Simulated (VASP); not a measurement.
Runs of VASP 6.6.1 on CsLiMoO4. It takes space group F-43m (No. 216, cubic). Conventional cell: a = 8.403 Å, b = 8.403 Å, c = 8.403 Å, α = 90.00°, β = 90.00°, γ = 90.00°. Cs (site symmetry -43m) is surrounded by 12 O at 3.49 Å and 4 Li at 3.64 Å. Around Li (site symmetry -43m) lie 4 O at 1.87 Å. Around Mo (site symmetry -43m) lie 4 O at 1.77 Å. O (site symmetry 3m) has 1 Mo at 1.77 Å and 1 Li at 1.87 Å as nearest neighbours. The cell comes from a database or a generator and needn't be the stable form of this composition.

```tsv
task	level	potentials or basis	spin	cell	k mesh	cutoff (eV)	gap on the mesh (eV)	largest force (eV/Å)
band structure	PBEsol	VASP PAW PBE potentials, release 64 (Cs_sv, Li_sv, Mo_sv, O)	off	F-43m, 21.19 Å³/atom	4 × 4 × 4	520	4.45	-
optical spectrum	PBEsol	VASP PAW PBE potentials, release 64 (Cs_sv, Li_sv, Mo_sv, O)	off	F-43m, 21.19 Å³/atom	6 × 6 × 6	520	4.45	-
band structure	PBEsol	VASP PAW PBE potentials, release 64 (Cs_sv, Li_sv, Mo_sv, O)	off	F-43m, 21.19 Å³/atom	6 × 6 × 6	520	4.45	-
relaxation of cell and atoms	PBEsol	VASP PAW PBE potentials, release 64 (Cs_sv, Li_sv, Mo_sv, O)	off	relaxed	6 × 6 × 6	600	4.45	-
band structure	LDA	VASP PAW LDA potentials, release 64 (Cs_sv, Li_sv, Mo_sv, O)	off	F-43m, 21.19 Å³/atom	6 × 6 × 6	520	4.40	0.05
band structure	r2SCAN	VASP PAW PBE potentials, release 64 (Cs_sv, Li_sv, Mo_sv, O)	off	F-43m, 21.19 Å³/atom	6 × 6 × 6	520	(a)	0.06
```

Alike in all rows: smearing gaussian 0.03 eV.

Q: Fill in the values left out.

A: (a) 4.88.

Caveats: the cutoff is under 1.25 times the usual one of these potentials, so pressure, stress and relaxed cells hold a basis-set (Pulay) error; spin-orbit coupling is left out, which moves the levels of the heavy elements; the PAW data sets were made with another functional, which shifts forces and pressure a little (some runs); spectra need much finer meshes, so this one isn't converged (some runs); independent-particle spectra lack excitons (some runs).

A k mesh can miss the band edges, and the runs leave out spin-orbit coupling on Cs, Mo.

Run times: 6 timed runs behind this (inputs of 7 atoms) needed 32 s to 17 min of wall time each (median 3.8 min), on 2 MPI ranks of Intel Xeon Platinum 8488C (Sapphire Rapids). For example: PBEsol cell relaxation, 2.6 min; PBEsol band structure (2 runs), 32 s to 5.7 min each; LDA band structure, 4.9 min; r2SCAN band structure, 17 min. Launch command: `mpirun -np 2 vasp_std > vasp.out`. This isn't a like-for-like benchmark. The hosts were shared with other jobs, which can slow a run.
